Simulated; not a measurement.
**SCF questions for HgS**

HgS is taken as a measured crystal structure (space group F-43m), 2 atoms in the cell. Source: COD entry 9008848, which need not be the ambient phase.

```xyz
2
Lattice="0.0000 2.9259 2.9259 2.9259 0.0000 2.9259 2.9259 2.9259 0.0000" Properties=species:S:1:pos:R:3 pbc="T T T"
Hg    0.0000    0.0000    0.0000
S     4.3888    4.3888    4.3888
```

Site labels below count the atoms in this order, from 1.

Level of theory: DFT, PBE, PAW, plane waves, scalar-relativistic.

| Setting | Value |
| --- | --- |
| Plane-wave cutoff | 420 eV |
| k-point mesh | 6×6×6 (Γ-centred) |
| Occupations | Fermi–Dirac smearing, 0.05 eV |
| Spin | off |

The starting density is a sum of atomic densities corrected by a trained network, so it is already close to self-consistency.

Default run: converged in 6 iterations, with no gap on the k-mesh. The search for lower states is off, and runs that name a mixer don't switch to direct minimisation.

Problem. What happens with linear mixing, β 0.7, Kerker (limit 100 iterations)?

Solution. Converged in 10 iterations: the same free energy.

Problem. Outcome with 2 bands beyond the filled ones (limit 100 iterations)?

Solution. Converged in 6 iterations: the same free energy.

Problem. Change to linear mixing, β 0.4, Kerker (limit 100 iterations). Does it converge, and to what?

Solution. Converged in 17 iterations: the same free energy.

Problem. Outcome with density-residual threshold 1e-2 eV?

Solution. Converged in 6 iterations: the same free energy, the program's other tests kept it going past the loose threshold.

Problem. Rank these settings by the iterations they needed, fewest first.
A. Broyden, β 0.3, preconditioner Kerker
B. linear mixing, β 0.7, Kerker
C. iteration limit 5
D. 2 bands beyond the filled ones
E. linear mixing, β 0.4, Kerker

Solution. C (5), D (6), A (7), B (10), E (17).

Timing: 7 timed runs behind this (inputs of 2 atoms) took 0.75 to 1.1 s of wall time each (median 0.81 s), on 2 threads of Arm Neoverse V1. Launch command: `dft run input.yaml --threads 2 --pin off --max-ram 5120MiB --backend cpu --events-out ev --progress --plain --runs-dir out`. The hosts were shared with other jobs. The program was a development build.
